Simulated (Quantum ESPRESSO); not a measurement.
The system is TiSe2.

```
Se Ti
1.0
     3.53600    0.00000    0.00000
    -1.76800    3.06227    0.00000
     0.00000    0.00000    6.00400
Se Ti
2 1
Direct
  0.66667 0.33333 0.74480
  0.33333 0.66667 0.25520
  0.00000 0.00000 0.00000
```

Base run:

| Item | Value |
| --- | --- |
| Program | Quantum ESPRESSO 7.5 |
| Functional | r2SCAN0 |
| Potentials or basis | SG15 PBE 1.2 |
| Cutoff | 952 eV |
| Density cutoff | 3810 eV |
| k mesh | 5 × 5 × 3 |
| Occupations | fermi-dirac, width 0.05 eV |
| Spin | no spin polarisation |

Its results: band gap on the k mesh 0.74 eV, indirect (least direct gap 1.29 eV).

The run is repeated on the same cell with these changes: functional from r2SCAN0 to PBE; q mesh for exact exchange from 5 × 5 × 3 to none. What comes out?

Band gap on the k mesh none (metal or under the smearing width).

Caveats: some runs use coarse meshes; an odd mesh through Γ misses points on the zone boundary, where band edges often lie (some runs).

Wall times with 3 atoms in the input: PBE single point, 9.2 s; r2SCAN0 single point, 60 min. They ran on 2 MPI ranks of Arm Neoverse V1. The times give a sense of scale, and aren't a controlled comparison. The hosts were shared, so the times are rough.
